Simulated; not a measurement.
## Trial inputs on YSn3

The reference input for the program (plane-wave DFT with PAW):

```yaml
crystal:
  lattice:
    - [4.666, 0.0, 0.0]
    - [0.0, 4.666, 0.0]
    - [0.0, 0.0, 4.666]
  atoms:
    - { symbol: "Y", position: [0.0, 0.0, 0.0] }
    - { symbol: Sn, position: [0.0, 0.5, 0.5] }
    - { symbol: Sn, position: [0.5, 0.0, 0.5] }
    - { symbol: Sn, position: [0.5, 0.5, 0.0] }
basis:
  ecutwfc: 420
kpoints:
  mp_grid: { grid: [4, 4, 4] }
hamiltonian:
  xc: pbe
scf:
  occupations: { method: gaussian, width: 0.1 }
output:
  forces: true
  stress: true
  eigenvalues: true
```

Command:

```bash
dft run input.yaml --threads 1 --pin off --max-ram 1331MiB --backend cpu --events-out ev --progress --plain --runs-dir out
```

The run converges in 6 SCF iterations on 10 irreducible k-points: pressure 2.00 GPa, no gap.

The inputs are trials, many of them unsound on purpose. Their numbers show the effect of the settings and aren't properties of the material. Each trial's input is given as a difference from the reference's; energies are extrapolated to zero smearing where there is one, and pressure is positive in compression.

Trial 1:

```diff
 basis:
-  ecutwfc: 420
+  ecutwfc: 310
+  ecutrho_ratio: 2
 scf:
+  mixing: { algorithm: msr1, ndim: 1, q_tf: 0.61 }
+  initial_density: { chi_scale: 0, normalization: atom }
+  max_iter: 15
+  convergence: { dr2_threshold: "1e-18 eV" }
```

It warns that the cutoff lies under the recommended one, 420 eV for these potentials. The run stops unconverged after 15 SCF iterations:

```text
Error: did not converge after 15 iterations: dr2 = 1.68e-7 (threshold 1.00e-18), under the density mixer `msr1`; raise `scf.max_iter`, which need not help a stalled SCF, or adjust the mixing (`scf.mixing`) or, under a smearing, its width (`scf.occupations.width`, in either direction: another width is another result) …
```

Next try, with these keys changed back:

```diff
 scf:
-  max_iter: 15
-  convergence: { dr2_threshold: "1e-18 eV" }
+  max_iter: 76
```

The run converges in 16 SCF iterations on 10 irreducible k-points: energy 13.9 meV per atom above the reference, pressure 2.31 GPa, no gap. It warns that the cutoff lies under the recommended one, 420 eV for these potentials.

Trial 2:

```diff
 basis:
-  ecutwfc: 420
+  ecutrho_ratio: 3
 kpoints:
-  mp_grid: { grid: [4, 4, 4] }
+  mp_grid: { grid: [1, 1, 1], shift: [0.5, 0.5, 0.5] }
 hamiltonian:
-  xc: pbe
+  xc: revpbe
 scf:
-  occupations: { method: gaussian, width: 0.1 }
+  occupations: { method: gaussian }
+  max_iter: 100
+relax:
+  adjacent_minimum: "off"
+  f_tol: 0.01
+  max_steps: 30
```

The relaxation ends after 1 step and 7 SCF iterations, 0.00 meV per atom in free energy under its start, at 25.40 Å³/atom: pressure -5.11 GPa, no gap. It warns that the density cutoff lies under the recommended one; that the SCF threshold is loose for the stress.

Trial 3:

```diff
 scf:
-  occupations: { method: gaussian, width: 0.1 }
+  occupations: { method: fermi_dirac, width: "100 K" }
```

The run converges in 6 SCF iterations on 10 irreducible k-points: energy 0.02 meV per atom above the reference, pressure 2.25 GPa, no gap.

Run times: 5 timed runs behind this (inputs of 4 atoms; 1 unconverged or failed) lasted 3.5 to 11 s of wall time each (median 6.4 s), on one thread (processor not recorded). Among them: revPBE relaxation, 3.5 s; PBE single point (3 runs), 6.2 to 11 s each. Each time covers all that its run computed. The program was a development build.
